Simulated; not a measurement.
Input for the unnamed code (plane-wave DFT, PAW):

```yaml
crystal:
  lattice:
    - [4.4460350896, 0.0, 0.0]
    - [-2.2230175448, 3.8503793337, 0.0]
    - [0.0, 0.0, 7.2284313036]
  atoms:
    - { symbol: Ca, position: [0.0, 0.0, 0.0] }
    - { symbol: Cd, position: [0.3333333333, 0.6666666667, 0.6342362222] }
    - { symbol: Cd, position: [0.6666666667, 0.3333333333, 0.3657637778] }
    - { symbol: As, position: [0.3333333333, 0.6666666667, 0.2355111082] }
    - { symbol: As, position: [0.6666666667, 0.3333333333, 0.7644888918] }
basis:
  ecutwfc: 420
kpoints:
  mp_grid: { grid: [6, 6, 4] }
  band_path:
    path:
      - [[0.0, 0.0, 0.0], [0.5, 0.0, 0.0], [0.33333333, 0.33333333, 0.0], [0.0, 0.0, 0.0], [0.0, 0.0, 0.5], [0.5, 0.0, 0.5], [0.33333333, 0.33333333, 0.5], [0.0, 0.0, 0.5]]
      - [[0.5, 0.0, 0.5], [0.5, 0.0, 0.0]]
      - [[0.33333333, 0.33333333, 0.5], [0.33333333, 0.33333333, 0.0]]
    npoints: 4
hamiltonian:
  xc: hse06
scf:
  occupations: { method: gaussian, width: 0.01 }
output:
  forces: true
  stress: true
  eigenvalues: true
  populations: true
  dos: { projected: true, de: 0.02 }
  bader: false
```

Run as
```bash
dft run input.yaml --threads 2 --pin off --max-ram 5120MiB --backend cpu --events-out ev --progress --plain --runs-dir out
```

These are results of the unnamed code, DFT HSE06, scalar-relativistic, plane waves, PAW, not measurements.

Part of what the program printed, abridged:

```
Warning: output.stress: scf.convergence.dr2_threshold = 1e-7 eV (the SCF's general default) is looser than the 5e-10 eV advised for a printed stress (1e-10 eV for each atom of the cell: 5). ...
Warning: output.stress: scf.exx.energy_threshold = 1e-6 eV is looser than the 5e-8 eV advised for a stress under a hybrid functional (1e-8 eV for each atom of the cell: 5). ...
Pseudopotentials: kind: paw
Pseudopotential: Ca, paw, valence charge 10, recommended cutoff 420 eV (normal)
Pseudopotential: Cd, paw, valence charge 20, recommended cutoff 420 eV (normal)
Pseudopotential: As, paw, valence charge 15, recommended cutoff 420 eV (normal)
Functional definition: HSE06
Crystal: 5 atoms, lattice volume = 123.743 Å³
Basis set: ecut = 420 eV, 2431 PW (Γ), exchange–correlation on 60×60×100 points (8 copies of the dense FFT grid, shifted against one another)
Bands: 48, of which v1, the nominal top of the filled ones, is band 40 counted from 1 (39 counted from 0)
Symmetry: 12 space group operations
Space group: P-3m1 (ITA 164), of the structure as read, at distance tolerance 5.0e-5 Å
k-points: 24 of 144
Initial density: superposition of atomic densities (neutral atoms: chi_scale 0, normalization atom), corrected by the library's trained network
Initial wavefunctions: pseudopotential atomic-orbital guess
Functional: x = pbe(κ = 0.804, μ = 0.21951497), c = pbe(β = 0.06672455), warm-up for x = pbe(κ = 0.804, μ = 0.21951497) + 0.25 (exact − pbe) at short range (hse, ω = 0.20786987 Å⁻¹), c = pbe(β = 0.06672455); HSE06 as pw.x's `hse` composes it (authors' and Libxc's form: `xc: wpbeh`)
SCF iter   1: F=—  HF=-28041.032162 eV  |F-HF|=—  |Δ(HF+E_count)|=         —  Δρ=2.13e-3  dr2=1.41e-2  ethr=1.77e-3  ⟨swp⟩=10.2  Hψ=5004  notcnv=0
SCF iter   2: F=—  HF=-28041.031744 eV  |F-HF|=—  |Δ(HF+E_count)|=   4.18e-4  Δρ=1.26e-3  dr2=1.15e-2  ethr=1.77e-5  ⟨swp⟩=6.3  Hψ=3363  notcnv=0  defer=8
SCF iter   3: F=—  HF=-28041.029604 eV  |F-HF|=—  |Δ(HF+E_count)|=   2.14e-3  Δρ=6.00e-4  dr2=8.04e-4  ethr=9.96e-7  ⟨swp⟩=2.2  Hψ=5089  notcnv=0
SCF iter   4: F=—  HF=-28041.029576 eV  |F-HF|=—  |Δ(HF+E_count)|=   2.80e-5  Δρ=2.58e-4  dr2=7.40e-5  ethr=9.96e-7  ⟨swp⟩=4.4  Hψ=2705  notcnv=0
SCF iter   5: F=-28041.029612 eV  HF=-28041.029609 eV  |F-HF|=3.06e-6  |Δ(HF+E_count)|=   3.34e-5  Δρ=6.65e-5  dr2=3.94e-6  ethr=9.25e-8  ⟨swp⟩=3.9  Hψ=2572  notcnv=0
SCF 1 stopped early in 5 iterations: F = -28041.029612 eV  dr2 = 3.94e-6
Initial density: handed on by an earlier stage of this run
Initial wavefunctions: those handed on with the density
Functional: x = pbe(κ = 0.804, μ = 0.21951497) + 0.25 (exact − pbe) at short range (hse, ω = 0.20786987 Å⁻¹), c = pbe(β = 0.06672455); HSE06 as pw.x's `hse` composes it (authors' and Libxc's form: `xc: wpbeh`)
Exchange kernel: α = 0.2500, screened, ω = 0.2079 Å⁻¹, Wigner–Seitz truncation, v(0) = 1046.9027 eV·Å³, q-mesh 6×6×4, nearest image of the exchange supercell L = 26.68 Å, pair-density grid 20×20×32, without the augmentation charges, whose exchange is taken in its separable form by FFT convolution over the k-point mesh (sized by the pseudopotential files, 27×27×50 at the most), smooth part of the exact exchange by density-matrix convolution
Frozen-core exchange: fock
SCF iter   1: F=—  HF=-28051.854115 eV  |F-HF|=—  |Δ(HF+E_count)|=         —  Δρ=6.82e-3  dr2=5.85e-2  ethr=4.93e-8  ⟨swp⟩=12.7  Hψ=6770  notcnv=0
SCF iter   2: F=—  HF=-28051.825090 eV  |F-HF|=—  |Δ(HF+E_count)|=   2.90e-2  Δρ=2.74e-3  dr2=9.18e-3  ethr=4.93e-8  ⟨swp⟩=5.1  Hψ=5090  notcnv=0
SCF iter   3: F=—  HF=-28051.845405 eV  |F-HF|=—  |Δ(HF+E_count)|=   2.03e-2  Δρ=1.88e-3  dr2=3.32e-3  ethr=4.93e-8  ⟨swp⟩=5.1  Hψ=4868  notcnv=0
SCF iter   4: F=—  HF=-28051.844798 eV  |F-HF|=—  |Δ(HF+E_count)|=   6.07e-4  Δρ=7.58e-4  dr2=6.81e-4  ethr=4.93e-8  ⟨swp⟩=4.6  Hψ=4264  notcnv=0
SCF iter   5: F=—  HF=-28051.844797 eV  |F-HF|=—  |Δ(HF+E_count)|=   9.40e-7  Δρ=3.73e-4  dr2=5.42e-4  ethr=4.93e-8  ⟨swp⟩=4.9  Hψ=3798  notcnv=0
SCF iter   6: F=—  HF=-28051.844708 eV  |F-HF|=—  |Δ(HF+E_count)|=   8.96e-5  Δρ=2.67e-5  dr2=7.23e-5  ethr=4.93e-8  ⟨swp⟩=4.6  Hψ=3135  notcnv=0
SCF iter   7: F=—  HF=-28051.845367 eV  |F-HF|=—  |Δ(HF+E_count)|=   6.59e-4  Δρ=1.91e-4  dr2=9.78e-5  ethr=5.54e-10  ⟨swp⟩=5.4  Hψ=4989  notcnv=0  defer=2
SCF iter   8: F=-28051.845337 eV  HF=-28051.845337 eV  |F-HF|=4.98e-7  |Δ(HF+E_count)|=   2.92e-5  Δρ=2.56e-5  dr2=1.68e-6  ethr=5.54e-10  ⟨swp⟩=5.0  Hψ=4312  notcnv=0
SCF 2 stopped early in 8 iterations: F = -28051.845337 eV  dr2 = 1.68e-6
  Residual-converged pass: ⟨swp⟩=2.2  Hψ=2065  notcnv=0  max |occ|·‖R‖ = 6.6e-6 eV (tolerance 6.7e-6 eV) dr2=1.69e-6  dr2_onsite=1.58e-7  max |Δocc| = 0.0e0
hybrid outer 1: dexx = +2.546e-2 eV, tail = 1.28e-4 eV
Exchange kernel: α = 0.2500, screened, ω = 0.2079 Å⁻¹, Wigner–Seitz truncation, v(0) = 1046.9027 eV·Å³, q-mesh 6×6×4, nearest image of the exchange supercell L = 26.68 Å, pair-density grid 20×20×32, without the augmentation charges, whose exchange is taken in its separable form by FFT convolution over the k-point mesh (sized by the pseudopotential files, 27×27×50 at the most), smooth part of the exact exchange by density-matrix convolution
Frozen-core exchange: fock
SCF iter   1: F=—  HF=-28051.845884 eV  |F-HF|=—  |Δ(HF+E_count)|=         —  Δρ=5.60e-5  dr2=2.24e-6  ethr=8.02e-7  ⟨swp⟩=6.4  Hψ=2836  notcnv=0
SCF iter   2: F=—  HF=-28051.845884 eV  |F-HF|=—  |Δ(HF+E_count)|=   2.96e-7  Δρ=1.68e-5  dr2=3.02e-7  ethr=2.56e-9  ⟨swp⟩=4.0  Hψ=3375  notcnv=0
SCF iter   3: F=—  HF=-28051.845885 eV  |F-HF|=—  |Δ(HF+E_count)|=   9.23e-7  Δρ=1.15e-5  dr2=9.41e-8  ethr=2.01e-10  ⟨swp⟩=4.8  Hψ=3697  notcnv=0  defer=3
SCF iter   4: F=—  HF=-28051.845885 eV  |F-HF|=—  |Δ(HF+E_count)|=   1.27e-8  Δρ=5.33e-6  dr2=1.35e-8  ethr=1.02e-10  ⟨swp⟩=3.0  Hψ=2264  notcnv=0
SCF iter   5: F=-28051.845885 eV  HF=-28051.845885 eV  |F-HF|=1.30e-9  |Δ(HF+E_count)|=   2.48e-8  Δρ=9.85e-7  dr2=1.49e-9  ethr=1.47e-11  ⟨swp⟩=5.2  Hψ=3154  notcnv=0  defer=6
SCF 3 converged in 5 iterations: F = -28051.845885 eV  dr2 = 1.49e-9
  Residual-converged pass: ⟨swp⟩=3.0  Hψ=2581  notcnv=0  max |occ|·‖R‖ = 5.3e-7 eV (tolerance 5.6e-7 eV) dr2=1.50e-9  dr2_onsite=2.62e-10  max |Δocc| = 0.0e0
hybrid outer 2: dexx = +1.534e-6 eV, tail = 6.82e-8 eV, Δε = 2.58e-3 eV (about 8.31e-5 eV left of the loop's levels), ΔF = 5.31e-3 eV/Å (tail 9.35e-4)
hybrid SCF converged: 2 outer / 13 inner (+5 warm-up), last move |dexx| = 1.53e-6 eV, tail = 6.82e-8 eV
Stability not checked: this state was not tested for a lower state beside it, because the functional holds exact exchange (a hybrid, or Hartree-Fock), whose exchange loop this test does not read (fock_operator; see scf.lower_state_search)
Free energy (F): -28051.845886 eV
Frozen-core exchange: fock
Harris-Foulkes:  -28051.845886 eV  (|F-HF|=1.30e-9)
Internal energy: -28051.845886 eV  (E = F + TS)
E sigma→0 (E₀):  -28051.845886 eV
Fermi energy:    10.116903 eV
--- Per-component energies (eV) ---
  E_band       = -1751.666551
  E_kinetic    = 1493.418014
  E_local      = -11819.893429  (includes V_loc(G=0)·N_el)
  E_nonlocal   = -1211.835969
  E_hartree    = 5735.427226
  E_xc         = -520.176193
  E_vxc        = -614.542498  (∫ρ·V_xc dr)
  E_exx        = -327.041727  (= α·E_x^exact, valence–valence)
  E_paw        = -12507.404534  (= ΣΔE_a)
  E_vpaw       = -415.588497  (= ΣTr[D̂ρ^β])
  E_aug_tail   = 0.000038  (compensation charges beyond the density's cutoff)
  E_ewald      = -8891.462590
  E_core_change = -2.876724  (= ΣΔE_core)
  E_smearing   =  0.000000  (= −TS)
--- Forces (eV/Å), atoms counted from 1 ---
  atom   1  Ca     0.00000000     0.00000000     0.00000000
  atom   2  Cd     0.00000000     0.00000000     0.00159013
  atom   3  Cd     0.00000000     0.00000000    -0.00159013
  atom   4  As     0.00000000     0.00000000     0.17520098
  atom   5  As     0.00000000     0.00000000    -0.17520098
--- Stress (GPa, compression-positive) ---
       -1.101452       0.000000       0.000000
        0.000000      -1.101452       0.000000
        0.000000       0.000000      -0.997366
  P = ⅓ Tr σ = -1.0668 GPa (-10.668 kbar)
--- Band table (eV; the first three rows and the last of 24) ---
  k-point 0: bands = ["-98.3177", "-98.3166", "-58.0390", "-58.0350", "-58.0350", "-58.0322", "-58.0291", "-58.0291", "-34.8916", "-28.6856", "-28.6856", "-28.6856", "-28.6856", "-28.6849", "-28.6849", "-28.6769", "-28.6769", "-28.6767", "-28.6767", "-14.4612", "-14.4013", "-14.4013", "-2.7606", "-2.2101", "-0.6908", "-0.6908", "-0.6819", "-0.6819", "-0.3613", "-0.3613", "-0.2407", "-0.0803", "-0.0803", "-0.0108", "4.3181", "8.3399", "8.3399", "9.5507", "9.6738", "9.6738", "10.5599", "11.0511", "12.9002", "13.1438", "13.1438", "14.2425", "14.2425", "14.9125"]
  k-point 1: bands = ["-98.3177", "-98.3166", "-58.0390", "-58.0350", "-58.0350", "-58.0322", "-58.0291", "-58.0291", "-34.8916", "-28.6856", "-28.6856", "-28.6856", "-28.6856", "-28.6850", "-28.6849", "-28.6769", "-28.6769", "-28.6767", "-28.6767", "-14.4613", "-14.4013", "-14.4013", "-2.6692", "-2.2639", "-0.6934", "-0.6934", "-0.6808", "-0.6808", "-0.3586", "-0.3586", "-0.2590", "-0.1602", "-0.0820", "-0.0820", "4.7952", "8.4209", "8.4833", "8.4833", "9.4310", "9.4310", "10.8743", "11.6740", "13.2000", "13.2262", "13.2262", "14.2416", "14.2416", "15.2237"]
  k-point 2: bands = ["-98.3177", "-98.3166", "-58.0390", "-58.0350", "-58.0350", "-58.0322", "-58.0291", "-58.0291", "-34.8916", "-28.6856", "-28.6856", "-28.6856", "-28.6856", "-28.6850", "-28.6849", "-28.6768", "-28.6768", "-28.6767", "-28.6767", "-14.4613", "-14.4013", "-14.4013", "-2.5091", "-2.3852", "-0.6959", "-0.6959", "-0.6798", "-0.6798", "-0.3559", "-0.3559", "-0.3530", "-0.2217", "-0.0837", "-0.0837", "5.4445", "7.4948", "8.7638", "8.7638", "9.0604", "9.0604", "10.9882", "11.8692", "13.2223", "13.2223", "14.3553", "14.5957", "14.5957", "14.6223"]
  k-point 23: bands = ["-98.3171", "-98.3171", "-58.0383", "-58.0383", "-58.0356", "-58.0292", "-58.0292", "-58.0278", "-34.8894", "-28.6856", "-28.6856", "-28.6855", "-28.6853", "-28.6848", "-28.6848", "-28.6768", "-28.6766", "-28.6766", "-28.6766", "-14.4486", "-14.4334", "-14.4334", "-2.1584", "-2.1584", "-0.6419", "-0.5141", "-0.4597", "-0.4597", "-0.3925", "-0.3264", "-0.3264", "-0.1647", "0.4185", "0.4185", "4.6600", "4.6600", "6.1621", "6.7568", "8.1114", "8.1114", "12.2517", "12.2517", "13.9789", "14.3878", "14.4238", "14.4238", "15.3331", "15.3331"]
--- Löwdin populations: 5 sites ---
  site symbol q [e]
     0     Ca      8.4321
     1     Cd     18.8085
     2     Cd     18.8085
     3     As     16.6233
     4     As     16.6233
  spilling = 0.008804 (of n_electrons = 80.000000)
```

Self-consistency was reached.

Time: 17 min on 2 threads of Arm Neoverse V2 (shared host), peak memory 4.2 GiB.